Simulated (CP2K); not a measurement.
# LaS (Fm-3m) in CP2K: reference runs

Reference runs on LaS: the cell as given and a disturbed copy.

All numbers are computed with CP2K 2026.2; they aren't measurements. Logs are shortened: lines on timing, memory, paths and dates and some standing lists are left out, and cuts for length are marked.

## (1) The crystal as given

Symmetry: Fm-3m, No. 225, cubic system. The conventional cell has a = 5.854 Å, b = 5.854 Å, c = 5.854 Å, α = 90.00°, β = 90.00°, γ = 90.00°. La (site symmetry m-3m) has 6 S at 2.93 Å as nearest neighbours. S (site symmetry m-3m) is surrounded by 6 La at 2.93 Å.

## (2) Single point, PBE

The input, las_scf.inp:

```
&GLOBAL
  PROJECT las_scf
  RUN_TYPE ENERGY_FORCE
  PRINT_LEVEL LOW
&END GLOBAL
&FORCE_EVAL
  METHOD QS
  STRESS_TENSOR ANALYTICAL
  &DFT
    BASIS_SET_FILE_NAME BASIS_MOLOPT_UCL
    BASIS_SET_FILE_NAME BASIS_MOLOPT_UZH
    POTENTIAL_FILE_NAME GTH_POTENTIALS
    &MGRID
      CUTOFF 450
      REL_CUTOFF 60
      NGRIDS 5
    &END MGRID
    &QS
      METHOD GPW
      EPS_DEFAULT 1.0E-10
    &END QS
    &KPOINTS
      SCHEME MONKHORST-PACK 8 8 8
      GAMMA_CENTERED T
      SYMMETRY T
      SYMMETRY_BACKEND SPGLIB
    &END KPOINTS
    &SCF
      SCF_GUESS ATOMIC
      EPS_SCF 1.0E-6
      MAX_SCF 100
      ADDED_MOS 15
      CHOLESKY OFF
      EPS_EIGVAL 1.0E-7
      &DIAGONALIZATION ON
        ALGORITHM STANDARD
      &END DIAGONALIZATION
      &MIXING ON
        METHOD BROYDEN_MIXING
        ALPHA 0.4
        BETA 1.5
        NBUFFER 8
      &END MIXING
      &SMEAR ON
        METHOD FERMI_DIRAC
        ELECTRONIC_TEMPERATURE 580.23
      &END SMEAR
    &END SCF
    &XC
      &XC_FUNCTIONAL PBE
      &END XC_FUNCTIONAL
    &END XC
    &PRINT
      &KPOINTS ON
      &END KPOINTS
      &MULLIKEN ON
      &END MULLIKEN
      &MO ON
        ENERGIES T
        OCCUPATION_NUMBERS T
        &EACH
          QS_SCF 0
        &END EACH
        ADD_LAST NUMERIC
      &END MO
      &LOWDIN ON
      &END LOWDIN
      &HIRSHFELD ON
        SHAPE_FUNCTION DENSITY
      &END HIRSHFELD
    &END PRINT
  &END DFT
  &SUBSYS
    &CELL
      A 4.1394030971 0.0000000000 0.0000000000
      B 2.0697015485 3.5848282386 0.0000000000
      C 2.0697015485 1.1949427462 3.3798084758
      PERIODIC XYZ
    &END CELL
    &COORD
      SCALED
      La  0.0000000000 0.0000000000 0.0000000000
      S   0.5000000000 0.5000000000 0.5000000000
    &END COORD
    &KIND La
      BASIS_SET TZVP-MOLOPT-SR-GTH-q11
      POTENTIAL GTH-PBE-q11
    &END KIND
    &KIND S
      BASIS_SET TZVP-MOLOPT-PBE-GTH-q6
      POTENTIAL GTH-PBE-q6
      POTENTIAL_FILE_NAME POTENTIAL_UZH
    &END KIND
    &PRINT
      &ATOMIC_COORDINATES ON
      &END ATOMIC_COORDINATES
      &CELL ON
      &END CELL
    &END PRINT
  &END SUBSYS
  &PRINT
    &FORCES ON
    &END FORCES
    &STRESS_TENSOR ON
    &END STRESS_TENSOR
  &END PRINT
&END FORCE_EVAL
```

Potentials or basis: GTH_POTENTIALS La GTH-PBE-q11; POTENTIAL_UZH S GTH-PBE-q6; TZVP-MOLOPT-SR-GTH, TZVP-MOLOPT-PBE-GTH basis.

Launch:

```sh
$ OMP_NUM_THREADS=1 cp2k.psmp -i las_scf.inp -o las_scf.out
```

las_scf.out:

```text

 CP2K| version string:                                       CP2K version 2026.2
 CP2K| Input file name                                               las_scf.inp

 GLOBAL| Force Environment number                                              1
 GLOBAL| Basis set file name                                    BASIS_MOLOPT_UCL
 GLOBAL| Potential file name                                      GTH_POTENTIALS
 GLOBAL| MM Potential file name                                     MM_POTENTIAL
 GLOBAL| Coordinate file name                                      __STD_INPUT__
 GLOBAL| Method name                                                        CP2K
 GLOBAL| Project name                                                    las_scf
 GLOBAL| Run type                                                   ENERGY_FORCE
 GLOBAL| FFT library                                                       FFTW3
[... 6 lines left out ...]
 GLOBAL| Total number of message passing processes                             1
 GLOBAL| Number of threads for this process                                    1
 GLOBAL| CPU model name                                                  UNKNOWN

 CELL| Volume [angstrom^3]:                                            50.153144
 CELL| Vector a [angstrom]:       4.139     0.000     0.000   |a| =     4.139403
 CELL| Vector b [angstrom]:       2.070     3.585     0.000   |b| =     4.139403
 CELL| Vector c [angstrom]:       2.070     1.195     3.380   |c| =     4.139403
 CELL| Angle (b,c), alpha [degree]:                                    60.000000
 CELL| Angle (a,c), beta  [degree]:                                    60.000000
 CELL| Angle (a,b), gamma [degree]:                                    60.000000
 CELL| Numerically orthorhombic:                                              NO
 CELL| Periodicity                                                           XYZ

 CELL_REF| Volume [angstrom^3]:                                        50.153144
 CELL_REF| Vector a [angstrom     4.139     0.000     0.000   |a| =     4.139403
 CELL_REF| Vector b [angstrom     2.070     3.585     0.000   |b| =     4.139403
 CELL_REF| Vector c [angstrom     2.070     1.195     3.380   |c| =     4.139403
 CELL_REF| Angle (b,c), alpha [degree]:                                60.000000
 CELL_REF| Angle (a,c), beta  [degree]:                                60.000000
 CELL_REF| Angle (a,b), gamma [degree]:                                60.000000
 CELL_REF| Numerically orthorhombic:                                          NO
 CELL_REF| Periodicity                                                       XYZ
[... 10 lines left out ...]

  Total number of            - Atomic kinds:                                   2
                             - Atoms:                                          2
                             - Shell sets:                                     2
                             - Shells:                                        18
                             - Primitive Cartesian functions:                 11
                             - Cartesian basis functions:                     59
                             - Spherical basis functions:                     52

  Maximum angular momentum of- Orbital basis functions:                        3
                             - Local part of the GTH pseudopotential:          2
                             - Non-local part of the GTH pseudopotential:      3

 MODULE QUICKSTEP: ATOMIC COORDINATES IN ANGSTROM

   Atom Kind Element         X             Y             Z       Z(eff)     Mass
      1    1 La   57      0.000000      0.000000      0.000000  11.0000 138.9055
      2    2 S    16      4.139403      2.389885      1.689904   6.0000  32.0650

 SCF PARAMETERS         Density guess:                                    ATOMIC
[... 9 lines left out ...]
                        --------------------------------------------------------
                        level_shift [a.u.]:                             0.000000
                        added MOs                                        15    0
                        --------------------------------------------------------
                        Mixing method:                            BROYDEN_MIXING
                                                charge density mixing in g-space
                        --------------------------------------------------------
                        Smear method:                                FERMI_DIRAC
                        Electronic temperature [K]:                        580.2
                        Electronic temperature [a.u.]:                  1.84E-03
                        Accuracy threshold:                             1.00E-10
                        --------------------------------------------------------
                        No outer SCF

[... 43 lines left out ...]

 Extrapolation method: initial_guess

 Number of electrons:                                                         17
 Number of occupied orbitals:                                                  9
 Number of molecular orbitals:                                                24

 Number of orbital functions:                                                 52
 Number of independent orbital functions:                                     52

 SCF WAVEFUNCTION OPTIMIZATION

  Step     Update method      Time    Convergence         Total energy    Change
  ------------------------------------------------------------------------------
     1 NoMix/Diag. 0.40E+00    4.0     1.28739347       -42.3340361182 -4.23E+01
     2 Broy./Diag. 0.40E+00    4.1     0.03441868       -41.8205576195  5.13E-01
     3 Broy./Diag. 0.40E+00    4.1     0.07797072       -41.9398176217 -1.19E-01
     4 Broy./Diag. 0.40E+00    4.6     0.00798687       -42.0423369649 -1.03E-01
     5 Broy./Diag. 0.40E+00    4.6     0.00455202       -42.0335306232  8.81E-03
     6 Broy./Diag. 0.40E+00    4.6     0.00182048       -42.0376203553 -4.09E-03
     7 Broy./Diag. 0.40E+00    4.6     0.00032357       -42.0396206378 -2.00E-03
     8 Broy./Diag. 0.40E+00    4.6     0.00063279       -42.0414987418 -1.88E-03
     9 Broy./Diag. 0.40E+00    4.6     0.00005533       -42.0422705562 -7.72E-04
    10 Broy./Diag. 0.40E+00    4.4     0.00004327       -42.0424512911 -1.81E-04
    11 Broy./Diag. 0.40E+00    4.4     0.00000838       -42.0425302442 -7.90E-05
    12 Broy./Diag. 0.40E+00    4.3     0.00000217       -42.0425446857 -1.44E-05
    13 Broy./Diag. 0.40E+00    4.3     0.00000013       -42.0425471831 -2.50E-06

  *** SCF run converged in    13 steps ***

  Electronic density on regular grids:        -16.9999999996        0.0000000004
  Core density on regular grids:               16.9999999980       -0.0000000020
  Total charge density on r-space grids:       -0.0000000015
  Total charge density g-space grids:          -0.0000000015

  Overlap energy of the core charge distribution:               0.00000000000003
  Self energy of the core charge distribution:                -87.97381334089297
  Core Hamiltonian energy:                                     18.06391308548377
  Hartree energy:                                              34.57356922351201
  Exchange-correlation energy:                                 -6.70584598916188
  Electronic entropic energy:                                  -0.00037016203391
  Fermi energy:                                                 0.36614726770081

  Total energy:                                               -42.04254718311586
  Total energy (extrapolated to T->0):                        -42.04236210209891

 MO| EIGENVALUES AND OCCUPATION NUMBERS FOR K POINT 1
 MO|
 MO|  Index      Eigenvalue [a.u.]        Eigenvalue [eV]             Occupation
 MO|      1              -0.894599             -24.343264               2.000000
 MO|      2              -0.297893              -8.106076               2.000000
 MO|      3              -0.262515              -7.143397               2.000000
 MO|      4              -0.262515              -7.143395               2.000000
 MO|      5              -0.103108              -2.805712               2.000000
 MO|      6               0.159852               4.349791               2.000000
[... 106 lines left out ...]
 MO|     23               0.792466              21.564108               0.000000
 MO|     24               0.792471              21.564220               0.000000
 MO| Sum:                                                              18.000000
 MO| E(Fermi):            0.366147 a.u.          9.963374 eV
 MO| Band gap:            0.141438 a.u.          3.848737 eV

 MO| EIGENVALUES AND OCCUPATION NUMBERS FOR K POINT 5
 MO|
 MO|  Index      Eigenvalue [a.u.]        Eigenvalue [eV]             Occupation
 MO|      1              -0.893583             -24.315624               2.000000
 MO|      2              -0.285064              -7.756986               2.000000
 MO|      3              -0.273140              -7.432507               2.000000
 MO|      4              -0.269317              -7.328491               2.000000
 MO|      5              -0.137667              -3.746106               2.000000
 MO|      6               0.215502               5.864095               2.000000
[... 286 lines left out ...]
 MO|     23               0.739626              20.126245               0.000000
 MO|     24               0.766495              20.857386               0.000000
 MO| Sum:                                                              16.232387
 MO| E(Fermi):            0.366147 a.u.          9.963374 eV

 [... the levels of further k-points ...]

 !-----------------------------------------------------------------------------!
                     Mulliken Population Analysis

 #  Atom  Element  Kind  Atomic population                           Net charge
       1     La       1         10.077367                              0.922633
       2     S        2          6.922633                             -0.922633
 # Total charge                             17.000000                 -0.000000

 !-----------------------------------------------------------------------------!

 !-----------------------------------------------------------------------------!
                           Hirshfeld Charges

  #Atom  Element  Kind  Ref Charge     Population                    Net charge
      1       La     1      11.000         10.797                         0.203
      2       S      2       6.000          6.203                        -0.203

  Total Charge                                                            0.000
 !-----------------------------------------------------------------------------!

 LOWDIN POPULATION ANALYSIS

 #  Atom  Element  Kind  Atomic population                           Net charge
       1     La       1         11.572875                             -0.572875
       2     S        2          5.427125                              0.572875
 # Total charge                             17.000000                  0.000000

 ENERGY| Total FORCE_EVAL ( QS ) energy [hartree]            -42.042547068319969

 FORCES| Atomic forces [hartree/bohr]
 FORCES|   Atom     x               y               z               |f|
 FORCES|      1  1.48253644E-14  1.57339277E-14 -2.64186294E-15   2.17790576E-14
 FORCES|      2  3.61255785E-15  7.62416832E-15  6.42845646E-15   1.06067700E-14
 FORCES| Sum     1.84379223E-14  2.33580960E-14  3.78659352E-15
 FORCES| Total atomic force                                       2.99982652E-14

 STRESS| Analytical stress tensor [bar]
 STRESS|                        x                   y                   z
 STRESS|      x        1.86456791501E+04   2.55390795632E-03  -6.61086978569E-03
 STRESS|      y        2.55390795632E-03   1.86457556428E+04  -9.26990493274E-02
 STRESS|      z       -6.61086978569E-03  -9.26990493274E-02   1.86457523467E+04
 STRESS| 1/3 Trace                                             1.86457290466E+04
 STRESS| Determinant                                           6.48243404420E+12

 STRESS| Eigenvectors and eigenvalues of the analytical stress tensor [bar]
 STRESS|                        1                   2                   3
 STRESS| Eigenvalues   1.86456608084E+04   1.86456793744E+04   1.86458469568E+04
 STRESS|      x           0.159442555817      0.986458246720      0.038447351947
 STRESS|      y           0.687868631656     -0.138947466123      0.712411641709
 STRESS|      z           0.708106501155     -0.087142005573     -0.700707823480
```

Wall time 71 s (1 thread of Arm Neoverse V2, shared host); peak memory 0.36 GiB.

Results:

- Free energy: -1144.0359 eV
- Pressure: 1.9 GPa
- Band gap on the k mesh: none (metal or under the smearing width)
- Mulliken charges: La +0.92; S -0.92 e
- Hirshfeld charges: La +0.20; S -0.20 e

Caveat: Mulliken charges move with the basis; the basis of atomic orbitals isn't converged, which shifts pressures, moduli and gaps.

## (3) Single point, PBE (atoms moved at random, drawn with an rms of 0.05 Å)

las_scf.inp, as its differences from that of step 2:

```diff
@@ -49,3 +49,7 @@
     &XC
-      &XC_FUNCTIONAL PBE
+      &XC_FUNCTIONAL
+        &GGA_X_PBE
+        &END GGA_X_PBE
+        &GGA_C_PBE
+        &END GGA_C_PBE
       &END XC_FUNCTIONAL
@@ -74,5 +78,4 @@
     &CELL
-      A 4.1394030971 0.0000000000 0.0000000000
-      B 2.0697015485 3.5848282386 0.0000000000
-      C 2.0697015485 1.1949427462 3.3798084758
+      ABC 4.1394030971 4.1394030971 4.1394030970
+      ALPHA_BETA_GAMMA 60.0000000000 60.0000000002 60.0000000007
       PERIODIC XYZ
@@ -81,4 +84,4 @@
       SCALED
-      La  0.0000000000 0.0000000000 0.0000000000
-      S   0.5000000000 0.5000000000 0.5000000000
+      La  -0.0037780000 0.0129940000 -0.0096830000
+      S   0.5166610000 0.4943620000 0.4916750000
     &END COORD
@@ -98,2 +101,4 @@
       &END CELL
+      &SYMMETRY ON
+      &END SYMMETRY
     &END PRINT
```

Potentials or basis: GTH_POTENTIALS La GTH-PBE-q11; POTENTIAL_UZH S GTH-PBE-q6; TZVP-MOLOPT-SR-GTH, TZVP-MOLOPT-PBE-GTH basis.

Launch:

```sh
$ OMP_NUM_THREADS=1 cp2k.psmp -i las_scf.inp -o las_scf.out
```

Run time: 90 s. Hardware: 1 thread of Arm Neoverse V2, shared host; peak memory 0.41 GiB.

The run converged. Its results:

```yaml
Free_energy: -1144.0140 eV
Pressure: 2.1 GPa
Largest_force: 0.535 eV/Å
Band_gap_on_the_k_mesh: none (metal or under the smearing width)
Mulliken_charges: La +0.92; S -0.92 e
Hirshfeld_charges: La +0.20; S -0.20 e
```

Forces in eV/Å, atoms in the order of the input:
```
La   0.320 -0.427  0.031
S   -0.320  0.427 -0.031
```

Stress tensor (GPa, compression positive):
```
 2.05 -0.04  0.19
-0.04  2.03  0.04
 0.19  0.04  2.15
```

Levels at points of the mesh, in eV from the Fermi level:
| k point | band 5 | band 6 | band 7 | band 8 | band 9 | band 10 | band 11 | band 12 |
| --- | --- | --- | --- | --- | --- | --- | --- | --- |
| (0.00, 0.00, 0.00) | -14.03 | -3.34 | -3.34 | -3.33 | 0.02 | 0.05 | 0.06 | 0.98 |
| (0.00, 0.00, 0.50) | -12.58 | -5.90 | -4.87 | -4.86 | 2.07 | 2.64 | 3.02 | 3.03 |
| (0.00, 0.50, 0.00) | -12.58 | -5.90 | -4.88 | -4.88 | 2.06 | 2.69 | 3.01 | 3.03 |
| (0.00, 0.50, 0.50) | -13.90 | -3.84 | -3.45 | -3.41 | -1.99 | 2.30 | 3.66 | 4.00 |
| (0.50, 0.00, 0.00) | -12.58 | -5.90 | -4.88 | -4.88 | 2.06 | 2.70 | 3.02 | 3.03 |
| (0.50, 0.00, 0.50) | -13.90 | -3.83 | -3.44 | -3.41 | -2.01 | 2.30 | 3.66 | 3.99 |
| (0.50, 0.50, 0.00) | -13.91 | -3.84 | -3.48 | -3.42 | -1.96 | 2.30 | 3.66 | 4.04 |
| (0.50, 0.50, 0.50) | -12.58 | -5.90 | -4.87 | -4.86 | 2.07 | 2.64 | 3.02 | 3.03 |

Caveat: Mulliken charges move with the basis; the basis of atomic orbitals isn't converged, which shifts pressures, moduli and gaps.
